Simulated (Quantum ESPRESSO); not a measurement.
Here is a Quantum ESPRESSO 7.5 calculation.

The input scf.in:

```
&CONTROL
  calculation = 'scf'
  prefix = 'pwscf'
  outdir = './tmp'
  pseudo_dir = './pseudo'
/
&SYSTEM
  ibrav = 0
  nat = 2
  ntyp = 2
  ecutwfc = 84
  nbnd = 14
  occupations = 'smearing'
  smearing = 'fd'
  degauss = 0.00367493
  force_symmorphic = .true.
/
&ELECTRONS
  conv_thr = 4d-10
  electron_maxstep = 120
  mixing_beta = 0.5
/
ATOMIC_SPECIES
Ba   137.3270 Ba.upf
O     15.9990 O.upf
CELL_PARAMETERS angstrom
   0.0000000000    2.7500000000    2.7500000000
   2.7500000000    0.0000000000    2.7500000000
   2.7500000000    2.7500000000    0.0000000000
ATOMIC_POSITIONS crystal
Ba     0.0000000000    0.0000000000    0.0000000000
O      0.5000000000    0.5000000000    0.5000000000
K_POINTS automatic
10 10 10 0 0 0
```

Contents of nscf.in:

```
&CONTROL
  calculation = 'nscf'
  prefix = 'pwscf'
  outdir = './tmp'
  pseudo_dir = './pseudo'
/
&SYSTEM
  ibrav = 0
  nat = 2
  ntyp = 2
  ecutwfc = 84
  nbnd = 38
  occupations = 'fixed'
  force_symmorphic = .true.
/
&ELECTRONS
  conv_thr = 1d-08
  diago_full_acc = .true.
  diago_thr_init = 1d-06
/
ATOMIC_SPECIES
Ba   137.3270 Ba.upf
O     15.9990 O.upf
CELL_PARAMETERS angstrom
   0.0000000000    2.7500000000    2.7500000000
   2.7500000000    0.0000000000    2.7500000000
   2.7500000000    2.7500000000    0.0000000000
ATOMIC_POSITIONS crystal
Ba     0.0000000000    0.0000000000    0.0000000000
O      0.5000000000    0.5000000000    0.5000000000
K_POINTS automatic
10 10 10 0 0 0
```

Potentials or basis: PseudoDojo 0.4.1 SR PBE standard.

Command:

```console
$ OMP_NUM_THREADS=1 pw.x -in scf.in > scf.out
$ OMP_NUM_THREADS=1 pw.x -in nscf.in > nscf.out
```

What does it give for the band gap on the k mesh, mean-field level?

1.94 eV, direct.

Caveat: this release of the barium file is off; spin-orbit coupling is left out, which moves the levels of the heavy elements. A k mesh can miss the band edges.

The PBE single point behind this (2 atoms in its input) took 95 s of wall time on one thread of Arm Neoverse V1. The host was shared with other jobs.
